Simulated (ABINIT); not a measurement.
# NdSb (Fm-3m) in ABINIT: single point with PBEsol

Aim: the single point of NdSb with PBEsol.

Everything below comes from runs of ABINIT 10.8.3 (patched build). Logs are shortened: lines on timing, memory, paths and dates and some standing lists are left out, and cuts for length are marked. The log counts tension as positive stress, the text compression.

**1. The crystal as given**

The structure is cubic, space group Fm-3m (No. 225). Conventional cell: a = 6.338 Å, b = 6.338 Å, c = 6.338 Å, α = 90.00°, β = 90.00°, γ = 90.00°. Nd (site symmetry m-3m) is surrounded by 6 Sb at 3.17 Å. Around Sb (site symmetry m-3m) lie 6 Nd at 3.17 Å.

**2. Single point, PBEsol, collinear spin, ferromagnetic start**

Contents of run.abi:

```
pp_dirpath "./"
pseudos "Nd.GGA_PBE-dft.xml, Sb.GGA_PBE-dft.xml"

acell 3*1.0
rprim
     0.0000000000     5.9885420889     5.9885420889
     5.9885420889     0.0000000000     5.9885420889
     5.9885420889     5.9885420889     0.0000000000
ntypat 2
znucl 60 51
natom 2
typat 1 2
xred
     0.0000000000     0.0000000000     0.0000000000
     0.5000000000     0.5000000000     0.5000000000

ecut 12.0
pawecutdg 24.0
pawxcdev 0

kptopt 1
ngkpt 5 5 5
nshiftk 1
shiftk 0.0 0.0 0.0

ixc -116133

nband 23
occopt 3
tsmear 0.05 eV

nsppol 2
spinat
     0.0000000000     0.0000000000     3.0000000000
     0.0000000000     0.0000000000     0.0000000000

nstep 100
tolvrs 1.0e-9

iomode 3
prtwf 0
prtden 0
prteig 0
prtebands 0
prtvol 2
```

Potentials or basis: unnamed-code PAW PBE default generated set, frozen core.

On the command line:

```
$ mpirun --bind-to none -np 4 abinit run.abi > log 2>&1
```

run.abo:

```text
[... set-up lines left out ...]
 ETOT  1  -140.39288756977    -1.404E+02 2.221E-01 1.831E+01 2.363E+00 2.363E+00
 ETOT  2  -141.84913974721    -1.456E+00 8.479E-02 1.085E+03 2.575E+00 4.938E+00
 ETOT  3  -140.92384840434     9.253E-01 1.173E-01 8.098E+02 4.166E-01 5.354E+00
 ETOT  4  -141.50502137493    -5.812E-01 5.119E-02 1.092E+03 4.291E-01 4.925E+00
 ETOT  5  -140.60656906548     8.985E-01 6.520E-01 1.729E+02 3.692E+00 1.234E+00
 ETOT  6  -140.67046091537    -6.389E-02 3.853E-02 2.684E+02 6.102E-01 6.234E-01
 ETOT  7  -140.60055818517     6.990E-02 4.200E-03 1.699E+02 4.795E-01 1.103E+00
 ETOT  8  -140.52351879307     7.704E-02 7.649E-03 6.883E+01 7.378E-01 1.841E+00
 ETOT  9  -140.52795188023    -4.433E-03 4.155E-03 7.432E+01 5.835E-02 1.782E+00
 ETOT 10  -140.50103904776     2.691E-02 2.210E-03 4.775E+01 2.209E-01 2.003E+00
[... 18 lines left out ...]
 ETOT 29  -140.44362553161    -1.127E-04 2.062E-04 2.302E-02 1.878E-02 3.170E+00
 ETOT 30  -140.44347184083     1.537E-04 9.925E-05 5.284E-04 5.773E-03 3.176E+00
 ETOT 31  -140.44347328032    -1.439E-06 5.228E-05 3.965E-04 2.430E-03 3.179E+00
 ETOT 32  -140.44347701244    -3.732E-06 1.244E-04 7.956E-04 1.418E-03 3.180E+00
 ETOT 33  -140.44347116544     5.847E-06 5.618E-05 9.231E-06 1.189E-03 3.179E+00
 ETOT 34  -140.44347119041    -2.497E-08 1.035E-04 4.063E-06 7.504E-04 3.180E+00
 ETOT 35  -140.44347118892     1.486E-09 5.810E-05 2.212E-07 3.559E-04 3.179E+00
 ETOT 36  -140.44347118924    -3.173E-10 7.703E-05 6.317E-08 9.162E-05 3.179E+00
 ETOT 37  -140.44347118926    -1.825E-11 5.845E-05 4.344E-08 2.899E-06 3.179E+00
 ETOT 38  -140.44347118923     2.998E-11 7.934E-05 1.485E-10 3.176E-05 3.179E+00

 At SCF step   38       nres2   =  1.48E-10 < tolvrs=  1.00E-09 =>converged.

 Cartesian components of stress tensor (hartree/bohr^3)
  sigma(1 1)=  8.02508040E-05  sigma(3 2)=  0.00000000E+00
  sigma(2 2)=  8.02508040E-05  sigma(3 1)=  0.00000000E+00
  sigma(3 3)=  8.02508040E-05  sigma(2 1)=  0.00000000E+00

--- !ResultsGS
iteration_state: {dtset: 1, }
comment   : Summary of ground state results
lattice_vectors:
- [  0.0000000,   5.9885421,   5.9885421, ]
- [  5.9885421,   0.0000000,   5.9885421, ]
- [  5.9885421,   5.9885421,   0.0000000, ]
lattice_lengths: [   8.46908,    8.46908,    8.46908, ]
lattice_angles: [ 60.000,  60.000,  60.000, ] # degrees, (23, 13, 12)
lattice_volume:   4.2952981E+02
convergence: {deltae:  2.998E-11, res2:  1.485E-10, residm:  7.934E-05, diffor: null, }
etotal    :  -1.40443471E+02
entropy   :   0.00000000E+00
fermie    :   1.34841995E-01
cartesian_stress_tensor: # hartree/bohr^3
- [  8.02508040E-05,   0.00000000E+00,   0.00000000E+00, ]
- [  0.00000000E+00,   8.02508040E-05,   0.00000000E+00, ]
- [  0.00000000E+00,   0.00000000E+00,   8.02508040E-05, ]
pressure_GPa:  -2.3611E+00
xred      :
- [  0.0000E+00,   0.0000E+00,   0.0000E+00, Nd]
- [  5.0000E-01,   5.0000E-01,   5.0000E-01, Sb]
cartesian_forces: # hartree/bohr
- [ -0.00000000E+00,  -0.00000000E+00,  -0.00000000E+00, ]
- [ -0.00000000E+00,  -0.00000000E+00,  -0.00000000E+00, ]
force_length_stats: {min:   0.00000000E+00, max:   0.00000000E+00, mean:   0.00000000E+00, }
...

 Integrated electronic and magnetization densities in atomic spheres:
 ------------------------------------------------------------------------------------------------------------
 Radius=ratsph(iatom), smearing ratsm=  0.0000. Diff(up-dn)=approximate z local magnetic moment.
    Atom    Radius    up_density   dn_density  Total(up+dn)  Diff(up-dn)
    1 Nd   2.63806     7.343389     4.164009     11.507398     3.179380
    2 Sb   2.63806     6.591368     6.708837     13.300205    -0.117469
[... 293 lines left out ...]
)Next minimum=   -2.2765E-01  at reduced coord.    0.0250    0.0000    0.0000
   Integrated=    1.2942E+01
 Magnetization (spin up - spin down) [el/Bohr^3]
)     Maximum=    8.6345E-01  at reduced coord.    0.0000    0.0000    0.0000
)Next maximum=    8.1634E-01  at reduced coord.    0.0000    0.0250    0.9750
)     Minimum=   -2.1374E-03  at reduced coord.    0.5500    0.5250    0.2500
)Next minimum=   -2.1374E-03  at reduced coord.    0.6750    0.5250    0.2500
   Integrated=    3.1157E+00
 Relative magnetization (=zeta, between -1 and 1)
)     Maximum=    2.6791E+00  at reduced coord.    0.0000    0.0000    0.0000
)Next maximum=    2.2610E+00  at reduced coord.    0.0000    0.0250    0.9750
)     Minimum=   -3.4866E-02  at reduced coord.    0.6250    0.6000    0.1500
)Next minimum=   -3.4866E-02  at reduced coord.    0.6000    0.6250    0.1500

--- !EnergyTerms
iteration_state     : {dtset: 1, }
comment             : Components of total free energy in Hartree
kinetic             :  2.08634965497497E+01
hartree             :  3.83098370317402E+01
xc                  : -1.32431856191129E+01
Ewald energy        : -9.96868148119026E+01
psp_core            :  6.99743912256892E+00
local_psp           : -9.45754571612626E+01
PAW spherical_terms :  8.97972421966775E-01
internal            : -1.40436712466253E+02
'-kT*entropy'       : -6.76112549405834E-03
total_energy        : -1.40443473591747E+02
total_energy_eV     : -3.82166160563225E+03
...

--- !EnergyTermsDC
iteration_state     : {dtset: 1, }
comment             : '"Double-counting" decomposition of free energy'
band_energy         : -1.37190426378361E+01
Ewald energy        : -9.96868148119026E+01
psp_core            :  6.99743912256892E+00
xc_dc               : -3.91131575187645E+01
PAW spherical_terms :  5.08486578219858E+00
internal            : -1.40436710063736E+02
'-kT*entropy'       : -6.76112549405834E-03
total_energy_dc     : -1.40443471189230E+02
total_energy_dc_eV  : -3.82166154025643E+03
...

--- !EnergyTermsWithPAWCore
iteration_state     : {dtset: 1, }
comment             : 'Components of total free energy, including PAW core contributions'
Total energy        : -1.54214157493813E+04
Total energy DC     : -1.54214157469788E+04
Total energy (eV)   : -4.19638100416268E+05
Total energy DC (eV): -4.19638100350893E+05
...

 Cartesian components of stress tensor (hartree/bohr^3)
  sigma(1 1)=  8.02508040E-05  sigma(3 2)=  0.00000000E+00
  sigma(2 2)=  8.02508040E-05  sigma(3 1)=  0.00000000E+00
  sigma(3 3)=  8.02508040E-05  sigma(2 1)=  0.00000000E+00

-Cartesian components of stress tensor (GPa)         [Pressure= -2.3611E+00 GPa]
- sigma(1 1)=  2.36106017E+00  sigma(3 2)=  0.00000000E+00
- sigma(2 2)=  2.36106017E+00  sigma(3 1)=  0.00000000E+00
- sigma(3 3)=  2.36106017E+00  sigma(2 1)=  0.00000000E+00

== END DATASET(S) ==============================================================
================================================================================

 -outvars: echo values of variables after computation  --------
            acell      1.0000000000E+00  1.0000000000E+00  1.0000000000E+00 Bohr
           etotal     -1.4044347119E+02
            fcart     -0.0000000000E+00 -0.0000000000E+00 -0.0000000000E+00
                      -0.0000000000E+00 -0.0000000000E+00 -0.0000000000E+00
            rprim      0.0000000000E+00  5.9885420889E+00  5.9885420889E+00
                       5.9885420889E+00  0.0000000000E+00  5.9885420889E+00
                       5.9885420889E+00  5.9885420889E+00  0.0000000000E+00
           strten      8.0250803960E-05  8.0250803960E-05  8.0250803960E-05
                       0.0000000000E+00  0.0000000000E+00  0.0000000000E+00
           xangst      0.0000000000E+00  0.0000000000E+00  0.0000000000E+00
                       3.1689999978E+00  3.1689999978E+00  3.1689999978E+00
             xred      0.0000000000E+00  0.0000000000E+00  0.0000000000E+00
                       5.0000000000E-01  5.0000000000E-01  5.0000000000E-01
 Calculation completed.
```

It took 90 s on 4 MPI ranks of Intel Xeon 6975P-C (Granite Rapids), shared host; peak memory 1.2 GiB.

What came out:

```
Free energy                                           : -3821.6615 eV
Band gap on the k mesh                                : none (metal or under the smearing width)
Net moment                                            : 3.12 μB per cell
Site moments                                          : Nd +3.18; Sb -0.12 μB
Valence electrons inside the program's atomic spheres : Nd 11.51; Sb 13.30
```

Levels at points of the mesh, in eV from the Fermi level:
Spin up:
| k point | band 12 | band 13 | band 14 | band 15 | band 16 | band 17 | band 18 | band 19 | band 20 | band 21 |
| --- | --- | --- | --- | --- | --- | --- | --- | --- | --- | --- |
| (0.00, 0.00, 0.00) | -0.51 | -0.51 | -0.10 | 0.06 | 0.06 | 0.06 | 1.50 | 1.50 | 1.50 | 1.81 |
Spin down:
| k point | band 11 | band 12 | band 13 | band 14 | band 15 | band 16 |
| --- | --- | --- | --- | --- | --- | --- |
| (0.00, 0.00, 0.00) | 0.45 | 0.45 | 0.45 | 1.84 | 1.84 | 1.84 |

Caveat: the cutoff is too short for stress, so the log's stress isn't used; the magnetic or orbital state may not be the lowest; the PAW data sets were made with another functional, which shifts forces and pressure a little; spin-orbit coupling is left out, which moves the levels of the heavy elements; without U or exact exchange the f levels are misplaced, which can close gaps and shift moments and volumes.
